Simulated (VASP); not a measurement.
The system is NaBi.

```
Na Bi
1.0
     3.42376    0.00000    0.00000
     0.00000    3.42376    0.00000
     0.00000    0.00000    4.95470
Na Bi
1 1
Direct
  0.50000 0.50000 0.50000
  0.00000 0.00000 0.00000
```

The cell is a database's computed one.

```yaml
Program: VASP 6.6.1
Task: relaxation of cell and atoms
Functional: PBE
Dispersion: D3(BJ)
Potentials_or_basis: VASP PAW PBE potentials, release 64 (Na_pv, Bi_d)
Cutoff: 600 eV
k_mesh: 12 × 12 × 10
Occupations: gaussian, width 0.1 eV
Spin: no spin polarisation
```

At the start: pressure -1.9 GPa; volume 29.04 Å³/atom.

Task: How do energy, volume and symmetry change on relaxing?

Result: Over 6 steps the energy falls by 11.4 meV/atom and the volume is 27.20 Å³/atom (-6.3 %); space group P4/mmm (No. 123, to 0.05 Å).

The path:
| step | energy change (eV) | largest force (eV/Å) | pressure (GPa) | volume (Å³) |
| --- | --- | --- | --- | --- |
| 1 | 0.0000 | 0.0000 | -1.89 | 58.08 |
| 2 | -0.0213 | 0.0000 | -0.43 | 55.24 |
| 3 | -0.0223 | 0.0000 | -0.03 | 54.57 |
| 4 | -0.0223 | 0.0000 | 0.02 | 54.50 |
| 5 | -0.0227 | 0.0000 | 0.01 | 54.46 |
| 6 | -0.0229 | 0.0000 | 0.01 | 54.41 |

Final structure:
```cif
data_structure
_symmetry_space_group_name_H-M 'P 1'
_symmetry_Int_Tables_number 1
_cell_length_a 3.3618
_cell_length_b 3.3618
_cell_length_c 4.8142
_cell_angle_alpha 90.000
_cell_angle_beta 90.000
_cell_angle_gamma 90.000
_cell_volume 54.41
loop_
_atom_site_label
_atom_site_type_symbol
_atom_site_fract_x
_atom_site_fract_y
_atom_site_fract_z
_atom_site_occupancy
Na1 Na 0.50000 0.50000 0.50000 1
Bi1 Bi 0.00000 0.00000 0.00000 1
```

Caveat: pairwise dispersion overbinds metals, which lowers pressure and volume.

Time and hardware: the PBE+D3(BJ) cell relaxation behind this (2 atoms in its input) took 5.1 min of wall time on one MPI rank of AMD EPYC 9R45 (Zen 5). Launch command: `mpirun -np 1 vasp_std > vasp.out`. The host was shared with other jobs.
